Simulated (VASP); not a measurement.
ErSe, 2 atoms in the cell. It takes space group Fm-3m (No. 225, cubic). Conventional cell: a = 5.675 Å, b = 5.675 Å, c = 5.675 Å, α = 90.00°, β = 90.00°, γ = 90.00°. Er (site symmetry m-3m) has 6 Se at 2.84 Å as nearest neighbours. Se (site symmetry m-3m) is surrounded by 6 Er at 2.84 Å. The cell comes from a database or a generator and needn't be the stable form of this composition.

| Item | Value |
| --- | --- |
| Program | VASP 6.6.1 |
| Task | single point |
| Functional | PBE |
| Potentials or basis | VASP PAW PBE potentials, release 64 (Er, Se) |
| Cutoff | 520 eV |
| k mesh | 8 × 8 × 8 |
| Occupations | fermi-dirac, width 0.05 eV |
| Spin | collinear spin, ferromagnetic start |
| Starting moments | [3.0, 0.0] μB |
| Further INCAR settings | ALGO = Normal; EDIFF = 1e-07; NBANDS = 25 |

Potentials or basis: VASP PAW PBE potentials, release 64 (Er, Se).

Launch:

```console
$ cat potpaw_PBE.64/Er/POTCAR potpaw_PBE.64/Se/POTCAR > POTCAR
$ mpirun -np 1 vasp_std > vasp.out
```

Hardware: 1 thread of Intel(R) Xeon(R) Platinum 8559C (Emerald Rapids), on a shared host.

**Question.** Estimate the wall time of this run.

**Answer.** Run time: 82 s on 1 thread of Intel(R) Xeon(R) Platinum 8559C (Emerald Rapids), on a shared host, peak memory 0.22 GiB. Counts: scf iterations 21, k points 29.
